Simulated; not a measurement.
Start of a relaxation, (010) slab as cut from the bulk (Ge₂Pt, Pnnm (No. 58), (0 1 0) face):

```
CELL_PARAMETERS angstrom
2.91942 0.00000 0.00000
0.00000 5.77496 0.00000
0.00000 0.00000 22.80302
ATOMIC_POSITIONS crystal
Ge 0.50000 0.33294 0.32890
Pt 0.00000 0.00000 0.36385
Ge 0.50000 0.66706 0.39880
Ge 0.00000 0.16706 0.46505
Pt 0.50000 0.50000 0.50000
Ge 0.00000 0.83294 0.53495
Ge 0.50000 0.33294 0.60120
Pt 0.00000 0.00000 0.63615
Ge 0.50000 0.66706 0.67110
```

Computed with an electronic-structure code, DFT PBEsol, scalar-relativistic, plane waves, PAW. Cutoff 420 eV; k points 12×6×1 on the computed 9-atom cell (Γ-centred); Gaussian smearing, width 0.10 eV; no spin polarisation. A dipole correction removes the field between periodic images along c.

All atoms are free. The cell is fixed. Force threshold 0.02 eV/Å.

```csv
step,E − E_final (eV),largest force (eV/Å)
1,0.117,0.568
2,0.003,0.121
3,0.000,0.026
4,0.000,0.008
```

(1) What is the final structure?

Spin–orbit coupling is left out, which can shift energies with elements as heavy as these.

## Answers

(1)
```
CELL_PARAMETERS angstrom
2.91942 0.00000 0.00000
0.00000 5.77496 0.00000
0.00000 0.00000 22.80302
ATOMIC_POSITIONS crystal
Ge 0.50000 0.31183 0.32963
Pt 0.00000 0.99480 0.36877
Ge 0.50000 0.65595 0.39600
Ge 0.00000 0.17274 0.46582
Pt 0.50000 0.50000 0.50000
Ge 0.00000 0.82726 0.53418
Ge 0.50000 0.34405 0.60400
Pt 0.00000 0.00520 0.63123
Ge 0.50000 0.68817 0.67037
```

Cost: 1 run of about 6.9 core-minutes, on Intel Xeon Platinum 8259CL (Skylake/Cascade Lake) (shared hosts).